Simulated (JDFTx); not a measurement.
# InAs (P6_3mc) in JDFTx: a series of runs

Aim: see how the results for InAs move with the level of theory and the settings. Levels: LDA, PBE. Tasks: single point.

All numbers are computed with JDFTx 1.7.0 (patched build); they aren't measurements. Logs are shortened: lines on timing, memory, paths and dates and some standing lists are left out, and cuts for length are marked. The log counts tension as positive stress, the text compression.

### 1 Starting point

It takes space group P6_3mc (No. 186, hexagonal). Conventional cell: a = 4.311 Å, b = 4.311 Å, c = 7.089 Å, α = 90.00°, β = 90.00°, γ = 120.00°. Around In (site symmetry 3m) lie 4 As at 2.64 to 2.65 Å. Around As (site symmetry 3m) lie 4 In at 2.64 to 2.65 Å.

Measurements of this composition are mostly on another form, of space group No. 216.

### 2 Single point, LDA

File InAs.in:

```
lattice \
    8.1473646477    -4.0736823240     0.0000000000 \
    0.0000000000     7.0558247588     0.0000000000 \
    0.0000000000     0.0000000000    13.3958633024
coords-type Lattice
ion In     0.3333333333     0.6666666667     0.0005881400 1
ion In     0.6666666667     0.3333333333     0.5005881400 1
ion As     0.3333333333     0.6666666667     0.3749118600 1
ion As     0.6666666667     0.3333333333     0.8749118600 1

ion-species pseudo/In.upf
ion-species pseudo/As.upf
elec-cutoff 40 320
elec-ex-corr lda-PW
kpoint-folding 3 3 2
elec-smearing Fermi 0.0018374661
elec-n-bands 37
electronic-SCF nIterations 100 energyDiffThreshold 1e-09
electronic-minimize nIterations 30 energyDiffThreshold 1e-7
converge-empty-states yes
forces-output-coords Cartesian

dump-name run.$VAR
dump End Ecomponents EigStats BandEigs Kpoints Forces Stress ElecDensity
```

Potentials or basis: PseudoDojo-SR-LDA-0.4.1-standard.

Launch:

```sh
> jdftx -c 1 -i InAs.in -o InAs.out
```

Log:

```text
*************** JDFTx 1.7.0 (patched build) ***************

Input parsed successfully to the following command list (including defaults):
[... the input with its defaults ...]

---------- Setting up symmetries ----------

Found 24 point-group symmetries of the bravais lattice
Found 12 space-group symmetries with basis
Applied RMS atom displacement 4.70388e-10 bohrs to make symmetries exact.

---------- Initializing the Grid ----------
R =
[      8.14736     -4.07368            0  ]
[            0      7.05582            0  ]
[            0            0      13.3959  ]
unit cell volume = 770.08
G =
[   0.771192   0.445248         -0  ]
[          0   0.890496          0  ]
[          0         -0   0.469039  ]
Minimum fftbox size, Smin = [  68  68  108  ]
Chosen fftbox size, S = [  70  70  108  ]

---------- Initializing tighter grid for wavefunction operations ----------
R =
[      8.14736     -4.07368            0  ]
[            0      7.05582            0  ]
[            0            0      13.3959  ]
unit cell volume = 770.08
G =
[   0.771192   0.445248         -0  ]
[          0   0.890496          0  ]
[          0         -0   0.469039  ]
Minimum fftbox size, Smin = [  48  48  80  ]
Chosen fftbox size, S = [  48  48  80  ]

---------- Exchange Correlation functional ----------
Initalized Slater LDA exchange.
Initalized Perdew-Wang LDA correlation.

---------- Setting up pseudopotentials ----------
Width of ionic core gaussian charges (only for fluid interactions / plotting) set to 0

Reading pseudopotential file 'pseudo/In.upf':
  'In' pseudopotential, 'SLA  PW   NOGX NOGC' functional
  Generated using ONCVPSP code by D. R. Hamann
  13 valence electrons, 3 orbitals, 6 projectors, 1001 radial grid points, with lMax = 2
    4D    l: 2   occupation: 10.0   eigenvalue: -0.687856
    5S    l: 0   occupation:  2.0   eigenvalue: -0.311709
    5P    l: 1   occupation:  1.0   eigenvalue: -0.099150
  Core radius for overlap checks: 2.17 bohrs.

Reading pseudopotential file 'pseudo/As.upf':
  'As' pseudopotential, 'SLA  PW   NOGX NOGC' functional
  Generated using ONCVPSP code by D. R. Hamann
  15 valence electrons, 3 orbitals, 6 projectors, 1001 radial grid points, with lMax = 2
    3D    l: 2   occupation: 10.0   eigenvalue: -1.502949
    4S    l: 0   occupation:  2.0   eigenvalue: -0.540203
    4P    l: 1   occupation:  3.0   eigenvalue: -0.196304
  Core radius for overlap checks: 1.74 bohrs.

Initialized 2 species with 4 total atoms.

Folded 1 k-points by 3x3x2 to 18 k-points.

---------- Setting up k-points, bands, fillings ----------
Reduced to 6 k-points under symmetry.
Computing the number of bands and number of electrons
Calculating initial fillings.
nElectrons:  56.000000   nBands: 37   nStates: 6

----- Setting up reduced wavefunction bases (one per k-point) -----
average nbasis = 9309.944 , ideal nbasis = 9305.070

---------- Setting up ewald sum ----------
Optimum gaussian width for ewald sums = 2.902320 bohr.
Real space sum over 1089 unit cells with max indices [  5  5  4  ]
Reciprocal space sum over 2873 terms with max indices [  6  6  8  ]

---------- Allocating electronic variables ----------
Initializing wave functions:  linear combination of atomic orbitals
Note: number of bands (37) exceeds available atomic orbitals (36)
In pseudo-atom occupations:   s ( 2 )  p ( 1 )  d ( 10 )
As pseudo-atom occupations:   s ( 2 )  p ( 3 )  d ( 10 )
	FillingsUpdate:  mu: +0.295525766  nElectrons: 56.000000
LCAOMinimize: Iter:   0  F: -305.7828407143261984  |grad|_K:  3.331e-03  alpha:  1.000e+00
	FillingsUpdate:  mu: +0.274947296  nElectrons: 56.000000
LCAOMinimize: Iter:   1  F: -305.8033939203266414  |grad|_K:  6.663e-05  alpha:  4.828e-01  linmin:  1.632e-02  cgtest:  4.291e-02
LCAOMinimize: Encountered beta<0, resetting CG.
	FillingsUpdate:  mu: +0.275150679  nElectrons: 56.000000
LCAOMinimize: Iter:   2  F: -305.8034087977176227  |grad|_K:  9.188e-06  alpha:  8.156e-01  linmin: -7.468e-04  cgtest:  1.177e-02
	FillingsUpdate:  mu: +0.275113443  nElectrons: 56.000000
LCAOMinimize: Iter:   3  F: -305.8034090383042098  |grad|_K:  2.319e-06  alpha:  6.932e-01  linmin: -5.944e-05  cgtest: -4.655e-03
	FillingsUpdate:  mu: +0.275127047  nElectrons: 56.000000
LCAOMinimize: Iter:   4  F: -305.8034090512699095  |grad|_K:  2.137e-07  alpha:  5.866e-01  linmin: -2.351e-05  cgtest: -3.225e-03
LCAOMinimize: Converged (|Delta F|<1.000000e-06 for 2 iters).

-------- Electronic minimization -----------
Will mix electronic density at each iteration.
	FillingsUpdate:  mu: +0.275127047  nElectrons: 56.000000
	FillingsUpdate:  mu: +0.269487686  nElectrons: 56.000000
SCF: Cycle:  0   F: -305.868317973396415   dF: -6.491e-02   |Residual|: 5.843e-02   |deigs|: 5.376e-02
	FillingsUpdate:  mu: +0.270639832  nElectrons: 56.000000
SCF: Cycle:  1   F: -305.869783087577275   dF: -1.465e-03   |Residual|: 3.277e-02   |deigs|: 4.445e-03
	FillingsUpdate:  mu: +0.273385330  nElectrons: 56.000000
SCF: Cycle:  2   F: -305.870120747472981   dF: -3.377e-04   |Residual|: 6.228e-03   |deigs|: 2.770e-03
	FillingsUpdate:  mu: +0.273949023  nElectrons: 56.000000
SCF: Cycle:  3   F: -305.870146002194701   dF: -2.525e-05   |Residual|: 2.645e-03   |deigs|: 1.408e-03
	FillingsUpdate:  mu: +0.274377417  nElectrons: 56.000000
SCF: Cycle:  4   F: -305.870151383602206   dF: -5.381e-06   |Residual|: 9.787e-04   |deigs|: 5.398e-04
	FillingsUpdate:  mu: +0.274364179  nElectrons: 56.000000
SCF: Cycle:  5   F: -305.870152408061188   dF: -1.024e-06   |Residual|: 3.461e-04   |deigs|: 6.694e-05
	FillingsUpdate:  mu: +0.274432314  nElectrons: 56.000000
SCF: Cycle:  6   F: -305.870153086237508   dF: -6.782e-07   |Residual|: 1.138e-04   |deigs|: 6.848e-05
	FillingsUpdate:  mu: +0.274434699  nElectrons: 56.000000
SCF: Cycle:  7   F: -305.870153360530765   dF: -2.743e-07   |Residual|: 4.595e-05   |deigs|: 1.316e-05
	FillingsUpdate:  mu: +0.274435879  nElectrons: 56.000000
SCF: Cycle:  8   F: -305.870153648902999   dF: -2.884e-07   |Residual|: 2.095e-05   |deigs|: 2.237e-05
	FillingsUpdate:  mu: +0.274435546  nElectrons: 56.000000
SCF: Cycle:  9   F: -305.870153735368717   dF: -8.647e-08   |Residual|: 1.657e-05   |deigs|: 9.999e-06
	FillingsUpdate:  mu: +0.274435881  nElectrons: 56.000000
SCF: Cycle: 10   F: -305.870153810754857   dF: -7.539e-08   |Residual|: 1.313e-05   |deigs|: 8.437e-06
	FillingsUpdate:  mu: +0.274436132  nElectrons: 56.000000
SCF: Cycle: 11   F: -305.870153831213258   dF: -2.046e-08   |Residual|: 8.456e-06   |deigs|: 3.449e-06
	FillingsUpdate:  mu: +0.274436054  nElectrons: 56.000000
SCF: Cycle: 12   F: -305.870153848427663   dF: -1.721e-08   |Residual|: 5.535e-06   |deigs|: 6.192e-06
	FillingsUpdate:  mu: +0.274435911  nElectrons: 56.000000
SCF: Cycle: 13   F: -305.870153852503506   dF: -4.076e-09   |Residual|: 2.817e-06   |deigs|: 3.391e-06
	FillingsUpdate:  mu: +0.274435906  nElectrons: 56.000000
SCF: Cycle: 14   F: -305.870153856311617   dF: -3.808e-09   |Residual|: 3.553e-06   |deigs|: 4.774e-06
	FillingsUpdate:  mu: +0.274435902  nElectrons: 56.000000
SCF: Cycle: 15   F: -305.870153857664150   dF: -1.353e-09   |Residual|: 3.698e-06   |deigs|: 2.103e-06
	FillingsUpdate:  mu: +0.274435919  nElectrons: 56.000000
SCF: Cycle: 16   F: -305.870153858341894   dF: -6.777e-10   |Residual|: 4.285e-06   |deigs|: 5.171e-06
	FillingsUpdate:  mu: +0.274435922  nElectrons: 56.000000
SCF: Cycle: 17   F: -305.870153858656408   dF: -3.145e-10   |Residual|: 3.736e-06   |deigs|: 7.652e-06
SCF: Converged (|Delta E|<1.000000e-09 for 2 iters).

Setting wave functions to eigenvectors of Hamiltonian
Converging empty states (this may take a while): |deigs|: 3.347e-05

# Stress tensor in Cartesian coordinates [Eh/a0^3]:
[  2.86361e-05            0            0  ]
[            0  2.86361e-05            0  ]
[            0            0  9.19649e-05  ]

# Ionic positions in lattice coordinates:
ion In   0.333333333333333   0.666666666666667   0.000588140000000 1
ion In   0.666666666666667   0.333333333333333   0.500588140000000 1
ion As   0.333333333333333   0.666666666666667   0.374911860000000 1
ion As   0.666666666666667   0.333333333333333   0.874911860000000 1

# Forces in Cartesian coordinates:
force In   0.000000000000000  -0.000000000000000   0.002310189328803 1
force In   0.000000000000000   0.000000000000000   0.002310189328803 1
force As  -0.000000000000000   0.000000000000000  -0.002306313416024 1
force As   0.000000000000000  -0.000000000000000  -0.002306313416024 1

# Energy components:
   Eewald =     -183.2526081591635432
       EH =      106.2028091084046082
     Eloc =     -285.4445755470875383
      Enl =     -131.2283833859597735
      Exc =      -86.1965002284288460
 Exc_core =       38.5880838553113890
       KE =      235.4613602283752698
-------------------------------------
     Etot =     -305.8698141285483416
       TS =        0.0003397301080778
-------------------------------------
        F =     -305.8701538586564084

IonicMinimize: Iter:   0  F: -305.870153858656408  |grad|_K:  1.333e-03
IonicMinimize: None of the convergence criteria satisfied after 0 iterations.

#--- Lowdin population analysis ---
# oxidation-state In +0.233 +0.233
# oxidation-state As -0.203 -0.203

Dumping 'run.eigStats' ...
	eMin: -1.017271 at state 1 ( [ +0.000000 +0.000000 +0.500000 ] spin 0 )
	HOMO: +0.274136 at state 0 ( [ +0.000000 +0.000000 +0.000000 ] spin 0 )
	mu  : +0.274436
	LUMO: +0.291034 at state 0 ( [ +0.000000 +0.000000 +0.000000 ] spin 0 )
	eMax: +0.573840 at state 4 ( [ +0.333333 +0.333333 +0.000000 ] spin 0 )
	HOMO-LUMO gap: +0.016898
	Optical gap  : +0.016898 at state 0 ( [ +0.000000 +0.000000 +0.000000 ] spin 0 )
Done!
[note: the HOMO, LUMO and gaps printed at the end count levels as full or empty at half filling, so they show a gap where a level is partly filled]
```

Run time: 64 s. Hardware: 1 thread of Intel Xeon Platinum 8488C (Sapphire Rapids), shared host; peak memory 0.23 GiB.

The run converged, but some of its settings lie outside the range that counts as converged, so its numbers aren't taken as properties of the crystal.

What came out:

| Quantity | Value |
| --- | --- |
| Free energy | -8323.1509 eV |
| Pressure | -1.5 GPa |
| Largest force | 0.119 eV/Å |
| Band gap on the k mesh | none (metal or under the smearing width) |
| Loewdin charges | In +0.23; As -0.20 e |

Caveat: the k mesh is coarse (spacing up to 0.56 Å⁻¹), so the values aren't converged; this crystal is a semiconductor, whose small gap the functional closes, so the metal is an error of the method.

### 3 Single point, PBE

File InAs.in:

```
lattice \
    8.1473646477    -4.0736823240     0.0000000000 \
    0.0000000000     7.0558247588     0.0000000000 \
    0.0000000000     0.0000000000    13.3958633024
coords-type Cartesian
ion In    -0.0000000005     4.7038831728     0.0078786430 1
ion In     4.0736823242     2.3519415860     6.7058102942 1
ion As    -0.0000000005     4.7038831728     5.0222680270 1
ion As     4.0736823242     2.3519415860    11.7201996782 1

ion-species pseudo/In.upf
ion-species pseudo/As.upf
elec-cutoff 42 336
elec-ex-corr gga-PBE
kpoint-folding 3 3 2
elec-smearing Fermi 0.0018374661
elec-n-bands 37
electronic-SCF nIterations 100 energyDiffThreshold 1e-09
electronic-minimize nIterations 30 energyDiffThreshold 1e-7
converge-empty-states yes
forces-output-coords Cartesian

dump-name run.$VAR
dump End Ecomponents EigStats BandEigs Kpoints Forces Stress ElecDensity
```

Potentials or basis: PseudoDojo-SR-PBE-0.5-standard.

Launch:

```sh
> jdftx -c 1 -i InAs.in -o InAs.out
```

Wall time 85 s (1 thread of Intel Xeon Platinum 8488C (Sapphire Rapids), shared host); peak memory 0.27 GiB.

These settings aren't checked as converged: the numbers below hold their error.

What came out:

```yaml
Free_energy: -8305.7967 eV
Pressure: 3.1 GPa
Largest_force: 0.123 eV/Å
Band_gap_on_the_k_mesh: none (metal or under the smearing width)
Loewdin_charges: In +0.28; As -0.25 e
```

Caveat: the k mesh is coarse (spacing up to 0.56 Å⁻¹), so the values aren't converged; the empty levels aren't tightly converged; this crystal is a semiconductor, whose small gap the functional closes, so the metal is an error of the method.
